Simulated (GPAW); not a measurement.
# NbTe2 (P-3m1) in GPAW: convergence with plane-wave cutoff (eV)

Aim: find how far plane-wave cutoff (eV) must go before the results for NbTe2 settle, at LDA. This setting moves, with any that are tied to it; all else stays.

Program: GPAW 26.7.0. These are calculated values, not measurements. Logs are shortened: lines on timing, memory, paths and dates and some standing lists are left out, and cuts for length are marked. The log counts tension as positive stress, the text compression.

### Step 1. The structure

Symmetry: P-3m1, No. 164, trigonal system. Conventional cell: a = 3.720 Å, b = 3.720 Å, c = 7.148 Å, α = 90.00°, β = 90.00°, γ = 120.00°. Around Te (site symmetry 3m) lie 3 Nb at 2.81 Å. Nb (site symmetry -3m) has 6 Te at 2.81 Å as nearest neighbours.

Measurements of this composition are mostly on another form, of space group No. 12.

### Step 2. With plane-wave cutoff (eV) 200

run.py reads:

```python
from ase.dft.bandgap import bandgap
from ase.io import read, write
from ase.units import GPa
from gpaw import GPAW, PW

atoms = read('NbTe2.xyz')

calc = GPAW(mode=PW(200),
            xc='LDA',
            kpts={'size': (6, 6, 3), 'gamma': True},
            occupations={'name': 'fermi-dirac', 'width': 0.05},
            nbands=25,
            convergence={'density': 1e-05, 'energy': 1e-05},
            maxiter=100,
            txt='gpaw.txt')
atoms.calc = calc
energy = atoms.get_potential_energy()
forces = atoms.get_forces()
stress = atoms.get_stress()
calc.write('gs.gpw')
write('result.traj', atoms)
print(f'Energy: {energy:.6f} eV')
print('Forces (eV/A):')
print(forces.round(4))
print('Stress (GPa):', (stress / GPa).round(3))
print('Fermi level:', round(calc.get_fermi_level(), 4), 'eV')
print(f'Gap: {bandgap(calc)[0]:.4f} eV, direct: {bandgap(calc, direct=True)[0]:.4f} eV')
```

NbTe2.xyz reads:

```xyz
3
Lattice="3.7204640793 0.0000000000 0.0000000000 -1.8602320396 3.2220164065 0.0000000000 0.0000000000 0.0000000000 7.1482664684" Properties=species:S:1:pos:R:3 pbc="T T T"
Te    -0.0000000002      2.1480109378      1.8182886009
Te     1.8602320399      1.0740054687      5.3299778675
Nb     0.0000000000      0.0000000000      0.0000000000
```

Potentials or basis: the program's PAW data sets (release 1.2.1) made for this functional, pw.

Launch:

```console
OMP_NUM_THREADS=1 python run.py
```

gpaw.txt:

```text
__  _  _
 | _ |_)|_||  |
 |__||  | ||/\| - 26.7.0

Input parameters:
  mode=PW(ecut=200.0),
  convergence={'density': 1e-05, 'energy': 1e-05},
  kpts=MonkhorstPack(size=(6, 6, 3), gamma=True),
  maxiter=100,
  nbands=25,
  occupations=Occupations(name='fermi-dirac', width=0.05),
  xc=XC(name='LDA')

Diagonalizing LCAO Hamiltonian
Converting LCAO to pw mode

            Te

        Te

       Nb

Atoms  # Å, Bohr magnetons
|   | symbol |         x |        y |        z |    initial magnetic moments |
|---|--------|-----------|----------|----------|-----------------------------|
| 0 |     Te | -0.000000 | 2.148011 | 1.818289 | ( 0.0000,  0.0000,  0.0000) |
| 1 |     Te |  1.860232 | 1.074005 | 5.329978 | ( 0.0000,  0.0000,  0.0000) |
| 2 |     Nb |  0.000000 | 0.000000 | 0.000000 | ( 0.0000,  0.0000,  0.0000) |

Unit cell  # Å
| periodic |         x |        y |        z |  lengths |     angles |
|----------|-----------|----------|----------|----------|------------|
|      yes |  3.720464 | 0.000000 | 0.000000 | 3.720464 |  90.000000 |
|      yes | -1.860232 | 3.222016 | 0.000000 | 3.720464 |  90.000000 |
|      yes |  0.000000 | 0.000000 | 7.148266 | 7.148266 | 120.000000 |

Number of symmetries: 12
Symmetry operations  # r_c * U_cc + t_c -> r_c
|    | kind |            matrix            |
|----|------|------------------------------|
|  0 |  σ   |  1, 1, 0,  0,-1, 0,  0, 0, 1 |
|  1 |  S6  |  1, 1, 0, -1, 0, 0,  0, 0,-1 |
|  2 |  E   |  1, 0, 0,  0, 1, 0,  0, 0, 1 |
|  3 |  C2  |  1, 0, 0, -1,-1, 0,  0, 0,-1 |
|  4 |  C2  |  0, 1, 0,  1, 0, 0,  0, 0,-1 |
|  5 |  C3  |  0, 1, 0, -1,-1, 0,  0, 0, 1 |
|  6 |  S6  |  0,-1, 0,  1, 1, 0,  0, 0,-1 |
|  7 |  σ   |  0,-1, 0, -1, 0, 0,  0, 0, 1 |
|  8 |  σ   | -1, 0, 0,  1, 1, 0,  0, 0, 1 |
|  9 |  i   | -1, 0, 0,  0,-1, 0,  0, 0,-1 |
| 10 |  C3  | -1,-1, 0,  1, 0, 0,  0, 0, 1 |
| 11 |  C2  | -1,-1, 0,  0, 1, 0,  0, 0,-1 |

BZ-sampling:
  Number of BZ points: 108
  Number of IBZ points: 17

  Monkhorst-Pack size: [6, 6, 3]
  Monkhorst-Pack shift: [0.08333333333333333, 0.08333333333333333, 0.0]

K-points  # in reciprocal-cell coordinates
|     |                                coordinates |     weight |
|-----|--------------------------------------------|------------|
|   0 | (  0.00000000,   0.00000000,   0.00000000) | 0.00925926 |
|   1 | (  0.00000000,   0.00000000,   0.33333333) | 0.01851852 |
|   2 | (  0.16666667,   0.00000000,  -0.33333333) | 0.05555556 |
|   3 | (  0.16666667,   0.00000000,   0.00000000) | 0.05555556 |
|   4 | (  0.16666667,   0.00000000,   0.33333333) | 0.05555556 |
|   5 | (  0.33333333,  -0.16666667,   0.00000000) | 0.05555556 |
|   6 | (  0.33333333,  -0.16666667,   0.33333333) | 0.11111111 |
|   7 | (  0.33333333,   0.00000000,  -0.33333333) | 0.05555556 |
|   8 | (  0.33333333,   0.00000000,   0.00000000) | 0.05555556 |
|   9 | (  0.33333333,   0.00000000,   0.33333333) | 0.05555556 |
| ... |                                            |            |
|  16 | (  0.50000000,   0.50000000,   0.33333333) | 0.05555556 |

Plane wave coefficients: 568
Cutoff: 200.0 eV

Spin-components: 1 (collinear spins)
Bands:           25
Projectors:      16
Spin-degeneracy: 2
Datatype:        complex128

Parallelization:
  kpt:    1
  domain: 1
  band:   1

Density:
  Valence electrons: 25.0
  Components: 1
  Grid points: [14 14 24]
  Charge: 0.0  # |e|

Potential:
  Grid points: [14 14 24]

species:
  Te:
    name:    Tellurium
    Z:       52.0
    valence: 6
    core:    46
    charge:  0.0  # [|e|]
    compensation charges:
      type: gauss
      rc: 0.36  # [Å]
      lmax: 2
    cutoffs:
      filter: 2.09  # [Å]
      core: 3.17  # [Å]
    projectors
    | kind |    occ | energy [eV] | rcut [Å] |
    |------|--------|-------------|----------|
    |   5s |  2.000 |     -15.337 |    1.180 |
    |   5p |  4.000 |      -6.113 |    1.196 |
    |    s |        |      11.875 |    1.180 |
    |    p |        |      21.098 |    1.196 |
    |    d |        |       0.000 |    1.238 |

    Using partial waves for Te as LCAO basis

  Nb:
    name:    Niobium
    Z:       41.0
    valence: 13
    core:    28
    charge:  0.0  # [|e|]
    compensation charges:
      type: gauss
      rc: 0.40  # [Å]
      lmax: 2
    cutoffs:
      filter: 2.35  # [Å]
      core: 1.51  # [Å]
    projectors
    | kind |    occ | energy [eV] | rcut [Å] |
    |------|--------|-------------|----------|
    |   4s |  2.000 |     -58.430 |    1.323 |
    |   5s |  1.000 |      -4.193 |    1.323 |
    |   4p |  6.000 |     -34.616 |    1.323 |
    |   5p |  0.000 |      -1.221 |    1.323 |
    |   4d |  4.000 |      -3.208 |    1.244 |
    |    d |        |      24.003 |    1.244 |

    Using partial waves for Nb as LCAO basis

Reference energy: -473070.522345  # eV

eigensolver:
  PPCG
  Converge bands: occupied
  niter=2

density mixing:
  MSR1-Mixer
  Pratt-step length: 0.05
  Maximum mixing coefficient: 0.75
  Old densities: 10
  SVD Regularization: 0.005
  Good broyden scale: 1.0
  Trust region scale: 1.0
  Backstep threshold: 4.0
  History deletion threshold: 6.0
  Fourier metric: weight=20.0, sigma=0.015

occupation numbers:
  Fermi-Dirac:
    width: 0.0500  # eV

poisson solver:
  ecut: 1600.0  # eV

xc functional:
  name: None

convergence criteria:
- Maximum integral of absolute [dens]ity change: 1e-05 electrons / valence electron
- Maximum [total energy] change in last 3 cyles: 1e-05 eV / valence electron
- Maximum integral of absolute [eigenst]ate change: 4e-08 eV^2 / valence electron
maximum number of iterations: 100

SCF iterations
|iter     | |      energy | eigst |  dens |
|---------|-|-------------|-------|-------|
|iter:   1| |  -20.768002 | -0.42 |       |
|iter:   2| |  -20.453395 | -2.49 | -1.03 |
|iter:   3| |  -19.858204 | -1.98 | -1.10 |
|iter:   4| |  -19.787200 | -2.63 | -1.43 |
|iter:   5| |  -19.782968 | -3.73 | -1.83 |
|iter:   6| |  -19.780348 | -4.27 | -2.27 |
|iter:   7| |  -19.780274 | -5.96 | -2.96 |
|iter:   8| |  -19.780274c| -6.84 | -3.64 |
|iter:   9| |  -19.780274c| -8.24c| -4.29 |
|iter:  10| |  -19.780274c| -8.51c| -4.92 |
|iter:  11| |  -19.780274c| -9.04c| -5.65c|

Converged in 11 steps
Energy contributions relative to reference atoms: (reference = -473070.522345)

Energy contributions:
  Kinetic:          20.148616
  Coulomb:         -24.457087
  Zero:             -0.211050
  External:          0.000000
  Xc:              -15.249557
  Entropy:          -0.022392
  Spinorbit:         0.000000
  ----------------------------
  Free energy:     -19.791470
  Extrapolated:    -19.780274

dipole moment: (-6.791827, -11.763789, -26.098780)  # |e|*Ang

Fermi level: 6.652
Eigenvalues  # (at kpt = [0.000, 0.000, 0.000])
| band index |      eig [eV] | occ [0-2] |
|------------|---------------|-----------|
|          0 |       -48.665 |     2.000 |
|        ... |               |           |
|          5 |        -4.788 |     2.000 |
|          6 |         1.256 |     2.000 |
|          7 |         4.434 |     2.000 |
|          8 |         4.434 |     2.000 |
|          9 |         5.968 |     2.000 |
|         10 |         6.180 |     2.000 |
[... 8 lines left out ...]
|         19 |        14.751 |     0.000 |
|         20 |        14.751 |     0.000 |
|        ... |               |           |
|         24 |        17.686 |     0.000 |

No gap
No difference between direct/indirect transitions

Forces  # eV/Ang
|        x |        y |        z |
|----------|----------|----------|
|  0.00000 | -0.00000 | -0.36743 |  # Te   0
| -0.00000 |  0.00000 |  0.36743 |  # Te   1
|  0.00000 |  0.00000 |  0.00000 |  # Nb   2

Stress tensor  # eV/Ang^3
|         x |         y |         z |
|-----------|-----------|-----------|
|  0.048870 | -0.000000 |  0.000000 |
| -0.000000 |  0.048870 | -0.000000 |
|  0.000000 | -0.000000 |  0.041446 |

# Writing to gs.gpw (mode='')
```

Wall time 5.5 s (1 thread of Arm Neoverse V2, shared host); peak memory 0.13 GiB.

Results:

- Free energy: -19.7915 eV
- Pressure: -7.4 GPa
- Largest force: 0.367 eV/Å
- Band gap on the k mesh: none (metal or under the smearing width)

### Step 3. With plane-wave cutoff (eV) 250

Changes to run.py since step 2:

```diff
@@ -7,3 +7,3 @@
 
-calc = GPAW(mode=PW(200),
+calc = GPAW(mode=PW(250),
             xc='LDA',
```

NbTe2.xyz is that of step 2.

Potentials or basis: the program's PAW data sets (release 1.2.1) made for this functional, pw.

Launch:

```console
OMP_NUM_THREADS=1 python run.py
```

Wall time 6.4 s (1 thread of Arm Neoverse V2, shared host); peak memory 0.13 GiB.

Results:

- Free energy: -20.0799 eV
- Pressure: -7.0 GPa
- Largest force: 0.373 eV/Å
- Band gap on the k mesh: none (metal or under the smearing width)

### Step 4. With plane-wave cutoff (eV) 300

Changes to run.py since step 3:

```diff
@@ -7,3 +7,3 @@
 
-calc = GPAW(mode=PW(250),
+calc = GPAW(mode=PW(300),
             xc='LDA',
```

NbTe2.xyz is that of step 3.

Launch:

```console
OMP_NUM_THREADS=1 python run.py
```

It took 7.5 s on 1 thread of Arm Neoverse V2, shared host; peak memory 0.14 GiB.

What came out:

```
Free energy            : -20.2511 eV
Pressure               : -6.6 GPa
Largest force          : 0.390 eV/Å
Band gap on the k mesh : none (metal or under the smearing width)
```

### Step 5. With plane-wave cutoff (eV) 350

Changes to run.py since step 4:

```diff
@@ -7,3 +7,3 @@
 
-calc = GPAW(mode=PW(300),
+calc = GPAW(mode=PW(350),
             xc='LDA',
```

NbTe2.xyz is that of step 4.

Launch:

```console
OMP_NUM_THREADS=1 python run.py
```

Wall time 10 s (1 thread of Arm Neoverse V2, shared host); peak memory 0.15 GiB.

Results:

```
Free energy            : -20.3372 eV
Pressure               : -6.2 GPa
Largest force          : 0.384 eV/Å
Band gap on the k mesh : none (metal or under the smearing width)
```

### Step 6. With plane-wave cutoff (eV) 400

Changes to run.py since step 5:

```diff
@@ -7,3 +7,3 @@
 
-calc = GPAW(mode=PW(350),
+calc = GPAW(mode=PW(400),
             xc='LDA',
```

NbTe2.xyz is that of step 5.

Potentials or basis: the program's PAW data sets (release 1.2.1) made for this functional, pw.

Launch:

```console
OMP_NUM_THREADS=1 python run.py
```

Wall time 13 s (1 thread of Arm Neoverse V2, shared host); peak memory 0.15 GiB.

What came out:

* Free energy: -20.3829 eV
* Pressure: -6.0 GPa
* Largest force: 0.381 eV/Å
* Band gap on the k mesh: none (metal or under the smearing width)

### Step 7. With plane-wave cutoff (eV) 500

Changes to run.py since step 6:

```diff
@@ -7,3 +7,3 @@
 
-calc = GPAW(mode=PW(400),
+calc = GPAW(mode=PW(500),
             xc='LDA',
```

NbTe2.xyz is that of step 6.

Launch:

```console
OMP_NUM_THREADS=1 python run.py
```

It took 13 s on 1 thread of Arm Neoverse V2, shared host; peak memory 0.17 GiB.

The run converged. Its results:

```yaml
Free_energy: -20.4162 eV
Pressure: -5.8 GPa
Largest_force: 0.384 eV/Å
Band_gap_on_the_k_mesh: none (metal or under the smearing width)
```

### Step 8. With plane-wave cutoff (eV) 600

Changes to run.py since step 7:

```diff
@@ -7,3 +7,3 @@
 
-calc = GPAW(mode=PW(500),
+calc = GPAW(mode=PW(600),
             xc='LDA',
```

NbTe2.xyz is that of step 7.

Launch:

```console
OMP_NUM_THREADS=1 python run.py
```

Run time: 22 s. Hardware: 1 thread of Arm Neoverse V2, shared host; peak memory 0.18 GiB.

It converged, with:

```yaml
Free_energy: -20.4244 eV
Pressure: -5.7 GPa
Largest_force: 0.385 eV/Å
Band_gap_on_the_k_mesh: none (metal or under the smearing width)
```

### Step 9. With plane-wave cutoff (eV) 800

Changes to run.py since step 8:

```diff
@@ -7,3 +7,3 @@
 
-calc = GPAW(mode=PW(600),
+calc = GPAW(mode=PW(800),
             xc='LDA',
```

NbTe2.xyz is that of step 8.

Potentials or basis: the program's PAW data sets (release 1.2.1) made for this functional, pw.

Launch:

```console
OMP_NUM_THREADS=1 python run.py
```

Run time: 26 s. Hardware: 1 thread of Arm Neoverse V2, shared host; peak memory 0.21 GiB.

Results (log left out):

| Item | Value |
| --- | --- |
| Free energy | -20.4264 eV |
| Pressure | -5.7 GPa |
| Largest force | 0.385 eV/Å |
| Band gap on the k mesh | none (metal or under the smearing width) |

### Step 10. With plane-wave cutoff (eV) 1000

Changes to run.py since step 9:

```diff
@@ -7,3 +7,3 @@
 
-calc = GPAW(mode=PW(800),
+calc = GPAW(mode=PW(1000),
             xc='LDA',
```

NbTe2.xyz is that of step 9.

Launch:

```console
OMP_NUM_THREADS=1 python run.py
```

Wall time 41 s (1 thread of Arm Neoverse V2, shared host); peak memory 0.25 GiB.

Results (log left out):

| Quantity | Value |
| --- | --- |
| Free energy | -20.4265 eV |
| Pressure | -5.7 GPa |
| Largest force | 0.385 eV/Å |
| Band gap on the k mesh | none (metal or under the smearing width) |

### Step 11. Result

```tsv
plane-wave cutoff (eV)	energy less the tightest run, at zero smearing (meV/atom)	pressure (GPa)	largest force (eV/Å)	SCF cycles	CPU time (s)	peak memory (GiB)
200	211.65	-7.43	0.367	11	5.5	0.13
250	115.52	-7.03	0.373	11	6.4	0.13
300	58.47	-6.57	0.390	11	7.5	0.14
350	29.76	-6.20	0.384	11	10	0.15
400	14.53	-5.96	0.381	11	13	0.15
500	3.43	-5.75	0.384	11	13	0.17
600	0.70	-5.69	0.385	11	22	0.18
800	0.01	-5.66	0.385	11	26	0.21
1000	0.00	-5.66	0.385	11	41	0.25
```

Against the tightest run, the energy stays within 1 meV/atom from 600 on; the pressure stays within 0.1 GPa from 500 on; the largest force stays within 0.005 eV/Å from 350 on. The tightest run that finished is the yardstick and may itself not be fully converged.
